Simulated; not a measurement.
Set up this calculation, as the native input.

```
Task                : Born charges and dielectric tensor
Functional          : PBE
Potentials or basis : built-in PAW
Cutoff              : 420 eV (not typed: the program's choice for these potentials)
k mesh              : 6 × 6 × 6
Occupations         : fixed
Spin                : no spin polarisation
```

CsH:

```xyz
2
Lattice="0.0000 3.1880 3.1880 3.1880 0.0000 3.1880 3.1880 3.1880 0.0000" Properties=species:S:1:pos:R:3 pbc="T T T"
Cs    0.0000    0.0000    0.0000
H     3.1880    3.1880    3.1880
```

These files were run (other wordings do the same):

input.yaml

```yaml
crystal:
  lattice:
    - [0.0, 3.188, 3.188]
    - [3.188, 0.0, 3.188]
    - [3.188, 3.188, 0.0]
  atoms:
    - { symbol: Cs, position: [0.0, 0.0, 0.0] }
    - { symbol: H, position: [0.5, 0.5, 0.5] }
hamiltonian:
  xc: pbe
  pseudopotentials: { kind: paw }
kpoints:
  mp_grid: { grid: [6, 6, 6] }
scf:
  occupations: { method: fixed }
output:
  eigenvalues: true
dielectric:
  method: response
```

Potentials or basis: built-in PAW.

Run with:

```console
$ dft run input.yaml --threads 2 --pin off --max-ram 5632MiB --backend cpu --events-out ev --progress --plain --runs-dir out
```

Results of the run:

```yaml
Band_gap_on_the_k_mesh: 2.33 eV, direct
Electronic_dielectric_tensor_diagonal: 3.06
Born_charges_mean_of_the_diagonal: Cs +1.13; H -1.13 e
```

Caveat: spin-orbit coupling is left out, which moves the levels of the heavy elements.

Wall time 8.6 s on 2 threads of Arm Neoverse V2, with other jobs on the host, peak memory 0.37 GiB.
